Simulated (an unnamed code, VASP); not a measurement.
## NaS: VASP beside the unnamed code

```
Na S
1.0
     0.00000    2.86999    2.86999
     2.86999    0.00000    2.86999
     2.86999    2.86999    0.00000
Na S
1 1
Direct
  0.00000 0.00000 0.00000
  0.50000 0.50000 0.50000
```

The cell comes from a database or a generator and needn't be the stable form of this composition.

Alike in both runs: task single point; functional PBE; k mesh 4 × 4 × 4; occupations gaussian, width 0.1 eV; collinear spin.

|  | VASP | unnamed code |
| --- | --- | --- |
| version | VASP 6.6.1 | unnamed code |
| potentials or method | VASP PAW PBE potentials, release 64 (Na_pv, S) | scalar-relativistic, plane waves, PAW |
| plane-wave cutoff (eV) | 520 | 420 |
| valence electrons in the cell | 13 | 15 |

```tsv
	VASP	unnamed code	unnamed code less VASP
gap on the k mesh at the Fermi level (eV)	none	none	-
pressure (GPa)	-0.2	-0.2	-0.01
net moment per atom (μB)	0.50	0.50	0.000
size of the moment on the site where the two differ most (μB)	0.61	0.81	+0.205
```

Site moments also hang on the region over which each program counts them. A gap of «none» marks a metal or a gap that the smearing closes. With one functional, cell and mesh, what is left measures potentials, basis and numerics. The two sets of potentials don't hold the same shells in valence. The unnamed code warned: «stability_check_not_made».

Caveats: the k mesh is coarse (spacing up to 0.47 Å⁻¹), so the values aren't converged.

Time and hardware:

|  | VASP | unnamed code |
| --- | --- | --- |
| wall time | not given | 2.9 s |
| run on | 1 core | 1 thread |
| processor | Intel Xeon Platinum 8259CL (Skylake/Cascade Lake) | not recorded |
| launch command | `mpirun -np 1 vasp_std > vasp.out` | `dft run input.yaml --threads 1 --pin off --max-ram 1331MiB --backend cpu --events-out ev --progress --plain --runs-dir out` |

Each time is that of a single run on a host shared with other jobs, which can slow it. A time includes anything else that the run computed. The unnamed code was a development build. These times show the scale of the cost.
